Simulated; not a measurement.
# Sensitivity of the gradients in VOF3 to the input

Cell: a Materials Project structure (computed, not necessarily an observed phase), atoms as given.

```cif
data_structure
_symmetry_space_group_name_H-M 'P 1'
_symmetry_Int_Tables_number 1
_cell_length_a 5.4205
_cell_length_b 5.5922
_cell_length_c 9.5621
_cell_angle_alpha 89.337
_cell_angle_beta 89.917
_cell_angle_gamma 86.585
_cell_volume 289.32
loop_
_atom_site_label
_atom_site_type_symbol
_atom_site_fract_x
_atom_site_fract_y
_atom_site_fract_z
_atom_site_occupancy
V1 V 0.05483 0.04469 0.00972 1
V2 V 0.54904 0.47500 0.99160 1
V3 V 0.45562 0.96253 0.50537 1
V4 V 0.96544 0.45338 0.49419 1
O5 O 0.22102 0.27548 0.03717 1
O6 O 0.80266 0.22734 0.46696 1
O7 O 0.22763 0.79672 0.53154 1
O8 O 0.72558 0.22579 0.96978 1
F9 F 0.28271 0.79545 0.03354 1
F10 F 0.43288 0.04367 0.32580 1
F11 F 0.55410 0.50366 0.17547 1
F12 F 0.09392 0.51543 0.32804 1
F13 F 0.91007 0.97578 0.17060 1
F14 F 0.27668 0.27597 0.54321 1
F15 F 0.70816 0.71317 0.45678 1
F16 F 0.05805 0.00784 0.82614 1
F17 F 0.92300 0.51582 0.67408 1
F18 F 0.39591 0.51231 0.82869 1
F19 F 0.59338 0.98666 0.67222 1
F20 F 0.76932 0.69331 0.95910 1
```

Atoms are numbered from 1 in the order listed; like atoms form one site, named after its first atom.

Reference run. Computed with an electronic-structure code: DFT, PBE, plane waves and PAW, scalar-relativistic, 420 eV cutoff, Γ-centred 4×4×2 k-points, Fermi–Dirac smearing 0.02 eV.

(1) The input is changed as follows: `basis.ecutrho_ratio`: not typed → 12; `scf.mixing.algorithm`: not typed → broyden; `scf.mixing.beta`: not typed → 0.9; `scf.eigensolver.kind`: not typed → davidson. What happens to V_zz (10²¹ V/m²) and η?

Results:

(1) 

```tsv
site	atom	V_zz reference	η reference	V_zz changed	η changed
V2	2	-7.59	0.92	-7.59	0.92
V3	3	10.56	0.54	10.55	0.54
O6	6	3.97	0.78	3.98	0.78
O7	7	3.91	0.80	3.91	0.80
O8	8	-3.61	0.66	-3.61	0.66
F9	9	11.43	0.05	11.45	0.05
F13	13	8.13	0.49	8.15	0.49
F14	14	13.21	0.33	13.23	0.33
F15	15	14.47	0.05	14.49	0.05
F18	18	8.24	0.52	8.25	0.52
F19	19	-7.52	0.80	-7.53	0.80
F20	20	10.02	0.06	10.04	0.06
```

No V_zz moves by more than 0.03. The table leaves out 8 of the 20 sites, with |V_zz| up to 10.54; their tensors move by 0.02 at most along any direction. The statements above cover all sites. SCF iterations: 14 and 15.

On the reference run: The largest force is 1.3 eV/Å, so the atoms aren't at the calculated equilibrium and relaxing them would move these values.

Run times: of two timed runs behind this (inputs of 20 atoms), the shorter needed 54 s of wall time and the longer 72 s, on one thread of Intel Xeon 6975P-C (Granite Rapids). Launch command: `dft run input.yaml --threads 1 --pin off --max-ram 2560MiB --backend cpu --events-out ev --progress --plain --runs-dir out`. The hosts were shared, and the program was a development build.
